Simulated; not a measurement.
A plane-wave DFT run (scalar-relativistic PAW potentials unless the input names others): input and command.

```yaml
crystal:
  lattice:
    - [0.0, 3.1855994637, 3.1855994637]
    - [3.1855994637, 0.0, 3.1855994637]
    - [3.1855994637, 3.1855994637, 0.0]
  atoms:
    - { symbol: Sn, position: [0.0, 0.0, 0.0] }
    - { symbol: Te, position: [0.5, 0.5, 0.5] }
basis:
  ecutwfc: 500
kpoints:
  mp_grid: { grid: [10, 9, 11] }
hamiltonian:
  xc: r2scan
scf:
  occupations: { method: gaussian, width: 0.01 }
  max_iter: 100
output:
  forces: true
  eigenvalues: true
  stress: true
```

```bash
dft run input.yaml --threads 1 --pin off --max-ram 2560MiB --backend cpu --events-out ev --progress --plain --runs-dir out
```

Abridged log:
```
Warning: crystal.symmetry: narrowed to the stabiliser of the k-point mesh — unitary ops 48 → 2; excluded 46 operations that carry a point of the 10×9×11 mesh (shift [0, 0, 0]) off the mesh (the run samples exactly the mesh kpoints.mp_grid names, as under crystal.symmetry.detect: false, and its converged state has the mesh's symmetry, not the crystal's; ε∞, the Born charges and the force constants of a linear response (`dielectric:` by the response, `phonons.method: dfpt`) are averaged over those of the crystal's operations that the state keeps within a tolerance, where `mesh_tensors`, `unavera ...
Basis set: ecut = 500 eV, 1639 PW (Γ), exchange–correlation on 144×144×144 points (64 copies of the dense FFT grid, shifted against one another)
Bands: 19, of which v1, the nominal top of the filled ones, is band 15 counted from 1 (14 counted from 0)
Symmetry: 2 space group operations
k-points: 496 of 990
SCF iter   1: F=—  HF=-13033.979492 eV  |F-HF|=—  |Δ(HF+E_count)|=         —  Δρ=3.47e-3  dr2=5.24e-3  dr2_τ=5.66e-4  ethr=1.77e-3  ⟨swp⟩=6.6  Hψ=51614  notcnv=0
SCF iter   2: F=—  HF=-13033.987719 eV  |F-HF|=—  |Δ(HF+E_count)|=   8.23e-3  Δρ=1.33e-3  dr2=8.42e-4  dr2_τ=2.96e-5  ethr=1.75e-5  ⟨swp⟩=2.9  Hψ=21870  notcnv=0
SCF iter   3: F=—  HF=-13033.988043 eV  |F-HF|=—  |Δ(HF+E_count)|=   3.24e-4  Δρ=4.35e-4  dr2=6.18e-5  dr2_τ=4.01e-6  ethr=2.81e-6  ⟨swp⟩=2.0  Hψ=18849  notcnv=0
SCF iter   4: F=—  HF=-13033.988049 eV  |F-HF|=—  |Δ(HF+E_count)|=   6.62e-6  Δρ=1.13e-4  dr2=3.35e-6  dr2_τ=1.08e-7  ethr=2.06e-7  ⟨swp⟩=2.0  Hψ=14307  notcnv=0
SCF iter   5: F=—  HF=-13033.988052 eV  |F-HF|=—  |Δ(HF+E_count)|=   2.59e-6  Δρ=2.99e-5  dr2=1.37e-6  dr2_τ=4.94e-9  ethr=1.12e-8  ⟨swp⟩=2.0  Hψ=16865  notcnv=0
SCF iter   6: F=-13033.988051 eV  HF=-13033.988051 eV  |F-HF|=2.13e-8  |Δ(HF+E_count)|=   4.41e-7  Δρ=7.05e-6  dr2=4.16e-8  dr2_τ=3.35e-10  ethr=3.33e-10  ⟨swp⟩=4.9  Hψ=52329  notcnv=0
SCF 1 converged in 6 iterations: F = -13033.988051 eV  dr2 = 4.16e-8
SCF converged after 6 iterations
Free energy (F): -13033.988051 eV
Harris-Foulkes:  -13033.988051 eV  (|F-HF|=2.13e-8)
Internal energy: -13033.988051 eV  (E = F + TS)
E sigma→0 (E₀):  -13033.988051 eV
Fermi energy:    9.318354 eV
--- Forces (eV/Å), atoms counted from 1 ---
  atom   1  Sn     0.00000000     0.00000000     0.00000000
  atom   2  Te     0.00000000     0.00000000     0.00000000
--- Stress (GPa, compression-positive) ---
       -0.023552       0.002173       0.003439
        0.002173      -0.029620       0.001667
        0.003439       0.001667      -0.023977
  P = ⅓ Tr σ = -0.0257 GPa (-0.257 kbar)
```

One setting here is unusual or wrong in general: a mesh that breaks the symmetry (kpoints.mp_grid.grid: [10, 10, 10] → [10, 9, 11]). For this cell it did little harm to the result: the run converged in 6 SCF iterations with an energy at zero smearing 0.56 meV/atom below the reference's, pressure -0.03 GPa, largest force 0.000 eV/Å, gap on the mesh 0.13 eV. The program drops the symmetry operations that the mesh breaks, which leaves more k-points to solve, 496 here. A reference run from the same start on usual settings converged with pressure 0.00 GPa, largest force 0.000 eV/Å, gap on the mesh 0.13 eV.

The run took 97 s on 1 thread of Arm Neoverse V1 (shared host), peak memory 1 GiB.